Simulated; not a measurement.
## ScCuO2, space group P6_3/mmc: a single point, step by step

Program: the program's Python interface.

Contents of `sccuo2.xyz`:
```text
8
Lattice="3.2146 0.0 0.0 -1.6073 2.78392526 0.0 0.0 0.0 11.3857" Properties=species:S:1:pos:R:3 pbc="T T T"
Sc    0.00000000    0.00000000    5.69285000
Sc    0.00000000    0.00000000    0.00000000
Cu   -0.00000000    1.85595018    2.84642500
Cu    1.60730000    0.92797509    8.53927500
O    -0.00000000    1.85595018    1.01651530
O     1.60730000    0.92797509    6.70936530
O    -0.00000000    1.85595018    4.67633470
O     1.60730000    0.92797509   10.36918470
```

Notebook, run cell by cell (the value of a cell's last expression is shown):

**Cell 1**
```python
import dft as az
import numpy as np
```

**Cell 2**
```python
params = {
    'kspacing': 0.36,
    'smearing': 'fixed',
}
```

**Cell 3**
```python
sccuo2 = az.Crystal.from_extxyz('sccuo2.xyz')
```

**Cell 4**
```python
[site.symbol for site in sccuo2.resolved().sites]
```
Output:
```text
['Sc', 'Sc', 'Cu', 'Cu', 'O', 'O', 'O', 'O']
```

**Cell 5**
```python
calculation = (
    sccuo2.calculation()
    .functional(az.Functional.LDA)
    .pseudopotentials('paw')
    .kpoints(spacing=params['kspacing'])
    .occupations(params['smearing'])
    .electric_field_gradient()
    .band_table()
    .density()
    .stress()
)
res = calculation.run(threads=1)
report = res.report
```
Output:
```text
DeckWarning: basis.ecutwfc = 420 eV, auto-derived from the records' recommended cutoffs: set by Sc (normal level)
```

**Cell 6**
```python
report['mixing_algorithm'], report['preconditioner'], report['eigensolver']
```
Output:
```text
('MSR1', 'Resta', 'band_cg')
```

**Cell 7**
```python
report['kweights']
```
Output:
```text
[0.01020408163265306, 0.01020408163265306, 0.061224489795918366, 0.061224489795918366,
 0.061224489795918366, 0.061224489795918366, 0.061224489795918366, 0.061224489795918366,
 0.061224489795918366, 0.061224489795918366, 0.12244897959183673, 0.12244897959183673,
 0.061224489795918366, 0.061224489795918366, 0.061224489795918366, 0.061224489795918366]
```

**Cell 8**
```python
res.unlabelled_reasons
```
Output:
```text
['no_forces']
```

**Cell 9**
```python
print(f'free energy      {report["free_energy_ev"]:.5f} eV')
print(f'per atom         {report["free_energy_ev"] / len(res.lattice.sites):.5f} eV')
print(f'SCF iterations   {report["n_iterations"]}  (converged: {report["converged"]})')
```
Output:
```text
free energy      -19519.83883 eV
per atom         -2439.97985 eV
SCF iterations   9  (converged: True)
```

**Cell 10**
```python
for row in report['efg']:
    print({k: round(v, 4) if isinstance(v, float) else v for k, v in row.items() if not isinstance(v, (list, dict))})
```
Output:
```text
{'site': 1, 'element': 'Sc', 'v_zz_1e21_v_m2': 3.6946, 'eta': 0.0, 'by_run_symmetry': 'allowed', 'electrostatic_potential_v': -2369.2597}
{'site': 2, 'element': 'Sc', 'v_zz_1e21_v_m2': 3.6946, 'eta': 0.0, 'by_run_symmetry': 'allowed', 'electrostatic_potential_v': -2369.2597}
{'site': 3, 'element': 'Cu', 'v_zz_1e21_v_m2': -5.2245, 'eta': 0.0, 'by_run_symmetry': 'allowed', 'electrostatic_potential_v': -3755.6291}
{'site': 4, 'element': 'Cu', 'v_zz_1e21_v_m2': -5.2245, 'eta': 0.0, 'by_run_symmetry': 'allowed', 'electrostatic_potential_v': -3755.6291}
{'site': 5, 'element': 'O', 'v_zz_1e21_v_m2': 4.4684, 'eta': 0.0, 'by_run_symmetry': 'allowed', 'electrostatic_potential_v': -623.3275}
{'site': 6, 'element': 'O', 'v_zz_1e21_v_m2': 4.4684, 'eta': 0.0, 'by_run_symmetry': 'allowed', 'electrostatic_potential_v': -623.3275}
{'site': 7, 'element': 'O', 'v_zz_1e21_v_m2': 4.4684, 'eta': 0.0, 'by_run_symmetry': 'allowed', 'electrostatic_potential_v': -623.3275}
{'site': 8, 'element': 'O', 'v_zz_1e21_v_m2': 4.4684, 'eta': 0.0, 'by_run_symmetry': 'allowed', 'electrostatic_potential_v': -623.3275}
```

**Cell 11**
```python
gap = None if 'band_edges_ev' not in report else report['band_edges_ev'][1] - report['band_edges_ev'][0]
print('gap on the k mesh:', 'withheld (metal, or smearing too wide to tell)' if gap is None else f'{gap:.3f} eV')
print('lowest empty less highest filled band, by band count:', round(report['gap_by_band_count_ev'], 3), 'eV')
```
Output:
```text
gap on the k mesh: 2.414 eV
lowest empty less highest filled band, by band count: 2.414 eV
```

**Cell 12**
```python
rho = res.density()
total = sum(ch.density_e_per_ang3 for ch in rho.channels[:2]) if len(rho.channels) < 3 else rho.channels[0].density_e_per_ang3
print('grid', rho.dims, 'electrons', round(float(total.mean() * rho.cell_volume_ang3), 4))
print(f'density range {total.min():.4f} to {total.max():.4f} e/A^3')
print(np.array2string(total[:: max(rho.dims[0] // 8, 1), :: max(rho.dims[1] // 8, 1), 0], precision=3, suppress_small=True))
```
Output:
```text
grid (24, 24, 80) electrons 84.0
density range 0.0317 to 70.2839 e/A^3
[[7.316 5.829 1.056 0.186 0.162 0.186 1.056 5.829]
 [5.829 5.829 1.968 0.28  0.2   0.2   0.28  1.968]
 [1.056 1.968 1.056 0.28  0.239 0.281 0.239 0.28 ]
 [0.186 0.28  0.28  0.186 0.2   0.281 0.281 0.2  ]
 [0.162 0.2   0.239 0.2   0.162 0.2   0.239 0.2  ]
 [0.186 0.2   0.281 0.281 0.2   0.186 0.28  0.28 ]
 [1.056 0.28  0.239 0.281 0.239 0.28  1.056 1.968]
 [5.829 1.968 0.28  0.2   0.2   0.28  1.968 5.829]]
```

**Cell 13**
```python
print('pressure by term (GPa)')
for term, tensor in report['stress_terms_gpa'].items():
    if np.any(tensor):
        print(f'  {term:28s} {np.trace(np.array(tensor)) / 3:12.3f}')
print(f'  {"total":28s} {np.trace(np.array(report["stress_gpa"])) / 3:12.3f}')
```
Output:
```text
pressure by term (GPa)
  kinetic                          1909.933
  hartree                          2906.570
  ewald                           -4497.168
  local_pseudopotential             104.250
  nonlocal_pseudopotential         -529.123
  augmentation                      424.247
  nlcc                              -33.362
  xc                               -293.617
  augmentation_tail                  -0.019
  scf_correction                     -0.001
  pulay_correction                    0.652
  total                              -7.639
```

**Cell 14**
```python
table = np.array(report['eigenvalues_ev']) - report['fermi_energy_ev']
filling = np.array(report['occupations'])
weights = np.tile(report['kweights'], len(table) // len(report['kweights']))
print('band   lowest  highest (eV from E_F)  electrons')
for band in range(table.shape[1]):
    if table[:, band].max() > -8:
        print(f'{band + 1:4d} {table[:, band].min():8.3f} {table[:, band].max():8.3f} {weights @ filling[:, band]:18.4f}')
print('electrons counted from the table:', round(float(weights @ filling.sum(axis=1)), 5))
```
Output:
```text
band   lowest  highest (eV from E_F)  electrons
  21   -6.557   -5.341             2.0000
  22   -6.148   -5.266             2.0000
  23   -5.240   -4.233             2.0000
  24   -4.816   -4.233             2.0000
  25   -4.475   -4.027             2.0000
  26   -4.362   -3.924             2.0000
  27   -4.099   -3.330             2.0000
  28   -4.075   -3.057             2.0000
  29   -3.671   -2.747             2.0000
  30   -3.634   -2.747             2.0000
  31   -3.294   -2.403             2.0000
  32   -3.172   -2.373             2.0000
  33   -2.403   -1.261             2.0000
  34   -2.403   -1.243             2.0000
  35   -1.328   -0.812             2.0000
  36   -1.319   -0.812             2.0000
  37   -1.227   -0.739             2.0000
  38   -1.227   -0.690             2.0000
  39   -0.848   -0.453             2.0000
  40   -0.848   -0.312             2.0000
  41   -0.581   -0.018             2.0000
  42   -0.556    0.000             2.0000
  43    2.414    3.222             0.0000
  44    2.653    3.495             0.0000
  45    3.310    3.894             0.0000
  46    3.452    4.044             0.0000
  47    3.452    4.421             0.0000
  48    3.452    4.563             0.0000
  49    4.045    4.834             0.0000
  50    4.118    4.949             0.0000
electrons counted from the table: 84.0
```

Reading the output:
- Absolute energies stand on the zero of these potentials, so only differences at equal settings mean something.
- Spin is left out of this run.
- Along an axis with an odd division the mesh misses the point at one half; a gap read on a finite mesh is an upper bound on this functional's gap.
- Semilocal gaps usually lie well under measured ones.
- The computed bands are complete only to about 4.1 eV above the Fermi level.
- Under fixed occupations the level called the Fermi level is the highest filled one on the SCF mesh; off the mesh a filled band can lie a little above it.
- Pressure is positive in compression.
- Without a Hubbard U or exact exchange, semilocal functionals often make such 3d compounds metallic or too weakly gapped.
- The fields are valence quantities on the plane-wave grid; their values near the nuclei depend on the potentials.
- At these settings the cell as given stands under about -8 GPa, so it isn't at this functional's equilibrium volume.
- The starting cell is as deposited in a crystallographic database; the results hold for this polymorph, which needn't be the stable one.
- Gaps and levels are Kohn-Sham values on a finite set of k-points.
- Warnings are shown shortened and without file and line.
- The whole script took 6.1 s on 1 thread of Intel(R) Xeon(R) Platinum 8488C (Sapphire Rapids) (shared host), peak memory 0.54 GiB.

(Lines on the test bed's own set-up are left out of the output.)
